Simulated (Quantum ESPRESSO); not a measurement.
# GaAs under changes of volume

One of the cells (22.742 Å³/atom); the others are scaled copies at fixed shape and fractional positions:

```
As Ga
1.0
     3.99359    0.00000    0.00000
    -1.99680    3.45855    0.00000
     0.00000    0.00000    6.58611
As Ga
2 2
Direct
  0.66667 0.33333 0.87402
  0.33333 0.66667 0.37402
  0.66667 0.33333 0.49998
  0.33333 0.66667 0.99998
```

Measurements of this composition are mostly on another form, of space group No. 216.

```yaml
Program: Quantum ESPRESSO 7.5
Functional: PBE
Potentials_or_basis: SSSP 1.3 efficiency PBE
Cutoff: 952 eV
Density_cutoff: 7619 eV
k_mesh: 8 × 8 × 4
Occupations: fermi-dirac, width 0.05 eV
Spin: no spin polarisation
```

```csv
volume (Å³/atom),energy over the lowest point (meV/atom),pressure (GPa),gap on the mesh (eV),largest force (eV/Å)
21.377,54.72,8.1,0.85,0.039
21.832,34.29,6.1,0.80,0.030
22.287,19.12,4.4,0.64,0.022
22.742,?,?,?,?
23.197,2.44,1.4,0.34,0.009
23.652,0.00,0.2,0.20,0.003
24.106,0.91,-0.9,0.07,0.001
```

Task: What does the run at 22.742 Å³/atom give?

Result: Energy over the lowest point 8.66 meV/atom; pressure 2.8 GPa; gap on the mesh 0.48 eV; largest force 0.015 eV/Å.

Worked out: A Birch-Murnaghan fit of order 3 (a polynomial in V^(-2/3)) to the other rows has its minimum at 23.75 Å³/atom with B0 = V·E''(V) = 61 GPa and B' = 4.8 at fixed shape and positions, which overstates the stiffness. It gives 8.67 meV/atom at 22.742 Å³/atom, against the run's 8.66, and -dE/dV = 2.9 GPa, against 2.8.

Energies are extrapolated to zero smearing.

A mesh can miss the band edges. Spin-orbit coupling on As, Ga is left out.

Cost: 7 timed runs behind this (PBE single point; inputs of 4 atoms) took 2.7 to 4 min of wall time each (median 3.1 min), on one thread of Arm Neoverse V1. Launch command: `OMP_NUM_THREADS=1 pw.x -in pw.in > pw.out`. The hosts were shared with other jobs.
